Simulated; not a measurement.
Crystal: SrFe2As2.

```
CELL_PARAMETERS angstrom
-1.96215 1.96215 6.18220
1.96215 -1.96215 6.18220
1.96215 1.96215 -6.18220
ATOMIC_POSITIONS crystal
Sr 0.00000 0.00000 0.00000
As 0.64000 0.64000 0.00000
As 0.36000 0.36000 0.00000
Fe 0.75000 0.25000 0.50000
Fe 0.25000 0.75000 0.50000
```

Base run:

```yaml
Program: an electronic-structure code
Functional: PBEsol
Potentials_or_basis: JTH PAW
Cutoff: 1350 eV
Density_cutoff: 5400 eV
k_mesh: 10 × 10 × 10
Occupations: fermi-dirac, width 0.05 eV
Spin: collinear spin, ferromagnetic start
Starting_moments: "[0.0, 0.0, 0.0, 3.0, 3.0] μB"
```

Its results: band gap on the k mesh none (metal or under the smearing width); pressure -9.3 GPa; net moment 1.23 μB per cell; site moments Sr +0.00; As -0.03; Fe +0.64 μB; largest force 1.292 eV/Å.

Question: The run is repeated on the same cell with these changes: potentials or basis from JTH PAW to built-in PAW; cutoff from 1350 eV to 420 eV; density cutoff from 5400 eV to 1680 eV. What comes out?

Answer: Band gap on the k mesh none (metal or under the smearing width); pressure -5.8 GPa; net moment 0.00 μB per cell; site moments Sr +0.00; As -0.00; Fe +1.68, -1.68 μB; largest force 0.931 eV/Å.

Caveats: only a ferromagnetic start was run, and an antiferromagnetic order may lie lower in energy (some runs); forces of over 1 eV/Å show positions far from the minimum, so gaps and moduli don't describe the material at rest (some runs); the PAW data sets come from PBE, with cores solved anew for the run's functional, which leaves a small shift of forces and pressure (some runs).

Not every run made on this cell is shown here.

Timing: of two timed runs behind this (PBEsol single point; inputs of 5 atoms), the shorter took 3.1 min of wall time and the longer 5.1 min, on 2 threads of Intel Xeon Platinum 8488C (Sapphire Rapids). Launch command: `dft run input.yaml --threads 2 --pin off --max-ram 5632MiB --backend cpu --events-out ev --progress --plain --runs-dir out`. The hosts were shared, and the program was a development build.
